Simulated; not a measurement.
# CdCl$_{2}$: ab initio molecular dynamics

Method: DFT PBEsol, scalar-relativistic, plane waves, PAW. Cutoff 420 eV, shifted (0.5, 0.5, 0.0 steps) 2×2×1 k-points, Fermi–Dirac smearing of 0.1 eV. The mesh is coarse. No spin polarisation.

18 atoms, starting at 1.04 times the perfect crystal's volume (space group R-3m, the cell as given, not relaxed at this level); Nosé–Hoover thermostat at 1200 K, fixed cell; 27 steps of 12 fs. The run is short and not equilibrated. The time step is too long for these atoms, so the motion is inaccurate.

First frame:

```
CELL_PARAMETERS angstrom
-3.90416 -6.76221 0.00000
-5.85625 -1.12704 -5.89579
3.90416 -4.50814 -5.89579
ATOMIC_POSITIONS crystal
Cd 0.83333 0.66667 0.33333
Cd 0.66667 0.33333 0.66667
Cd 0.33333 0.66667 0.33333
Cd 0.16667 0.33333 0.66667
Cd 0.50000 0.00000 0.00000
Cd 0.00000 0.00000 0.00000
Cl 0.70833 0.41667 0.33333
Cl 0.54167 0.08333 0.66667
Cl 0.20833 0.41667 0.33333
Cl 0.04167 0.08333 0.66667
Cl 0.37500 0.75000 0.00000
Cl 0.87500 0.75000 0.00000
Cl 0.12500 0.25000 0.00000
Cl 0.95833 0.91667 0.33333
Cl 0.62500 0.25000 0.00000
Cl 0.45833 0.91667 0.33333
Cl 0.79167 0.58333 0.66667
Cl 0.29167 0.58333 0.66667
```

```
Mean temperature over the second half                                                                                                                                                                                                                                                   : 945 K
Mean pressure over the second half (kinetic part included)                                                                                                                                                                                                                              : 0.8 GPa
Mean potential energy above the perfect crystal (as given, at volume ratio 1; besides heat the difference comes from the volume, 4 % larger, and the crystal's own forces of up to 0.34 eV/Å and pressure of -1.5 GPa; its own run had another smearing, without effect beside its gap) : 146 meV/atom
Drift of the conserved energy over the run                                                                                                                                                                                                                                              : 2.3 meV/atom
Mean-square drift of Cd from first to last step (mean shift of all atoms removed)                                                                                                                                                                                                       : 0.24 Å²
Mean-square drift of Cl from first to last step (mean shift of all atoms removed)                                                                                                                                                                                                       : 0.23 Å²
```

Pair distribution functions g(r), second half of the run, up to half the cell's height:

```
r (Å) Cd-Cl Cl-Cl
 2.15    0.0    0.0
 2.25    0.6    0.0
 2.35    2.5    0.0
 2.45    3.6    0.0
 2.55    4.8    0.0
 2.65    4.8    0.0
 2.75    3.1    0.0
 2.85    2.1    0.0
 2.95    1.5    0.2
 3.05    1.4    0.2
 3.15    0.9    0.3
 3.25    0.4    0.8
 3.35    0.2    1.7
```

Along the run (potential energy from its first value; pressure with the kinetic part):

```
t (fs) T (K)  ΔE_pot (meV/atom) P (GPa)
   0.0   1200                0.0     -2.5
  12.0   1090               13.0     -1.9
  24.0    763               55.1     -0.5
  36.0    470               94.4      0.8
  48.0    435               99.0      1.5
  60.0    561               86.1      1.7
  72.0    727               70.8      1.4
  84.0    840               64.2      1.0
  96.0    842               72.7      0.5
 108.0    754               91.8      0.1
 120.0    677              108.6     -0.4
 132.0    734              106.9     -0.9
 144.0    905               90.2     -1.4
 156.0   1019               80.9     -1.4
 168.0    957               93.8     -0.5
 180.0    804              119.2      0.7
 192.0    804              122.9      1.6
 204.0    945              107.8      2.0
 216.0    982              109.5      2.3
 228.0    922              123.8      2.1
 240.0    897              132.9      1.5
 252.0    942              132.9      0.6
 264.0    988              133.7     -0.3
 276.0    983              141.7     -0.7
 288.0    957              151.4     -0.6
 300.0    907              164.5      0.1
 312.0    948              168.2      0.7
 324.0   1188              142.0      1.1
```

Wall time of the runs with 18 atoms in the input: PBEsol single point, 4.1 s; PBEsol dynamics run, 2.2 min. They ran on 4 threads (processor not recorded). Launch command: `dft run input.yaml --threads 4 --pin off --max-ram 5120MiB --backend cpu --events-out ev --progress --plain --runs-dir out`. The times give a sense of scale, and aren't a controlled comparison. The program was a development build.
